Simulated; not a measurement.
The system is MgNi3C.

```xyz
5
Lattice="3.8089 0.0000 0.0000 0.0000 3.8089 0.0000 0.0000 0.0000 3.8089" Properties=species:S:1:pos:R:3 pbc="T T T"
Ni    1.9044    1.9044    0.0000
Ni    1.9044    0.0000    1.9044
Ni    0.0000    1.9044    1.9044
Mg    0.0000    0.0000    0.0000
C     1.9044    1.9044    1.9044
```

Base run:

- Program: an electronic-structure code
- Functional: revPBE
- Potentials or basis: built-in PAW
- Cutoff: 420 eV (not typed: the program's choice for these potentials)
- k mesh: 7 × 7 × 7
- Occupations: fermi-dirac, width 0.05 eV
- Spin: collinear spin, ferromagnetic start
- Starting moments: [1.0, 1.0, 1.0, 0.0, 0.0] μB

Its results: band gap on the k mesh none (metal or under the smearing width); pressure 4.7 GPa; net moment 0.00 μB per cell.

Task: The run is repeated on the same cell with these changes: functional from revPBE to RPBE. What comes out?

Result: Band gap on the k mesh none (metal or under the smearing width); pressure 5.8 GPa; net moment 0.00 μB per cell.

Caveats: the PAW data sets come from PBE, with cores solved anew for the run's functional, which leaves a small shift of forces and pressure; the starting moments weren't kept.

Wall-clock times with 5 atoms in the input: RPBE band structure, 10 s; revPBE band structure, 11 s. They ran on 2 threads of Intel Xeon Platinum 8488C (Sapphire Rapids). Each time covers all that its run computed. The hosts were shared with other jobs. The program was a development build.
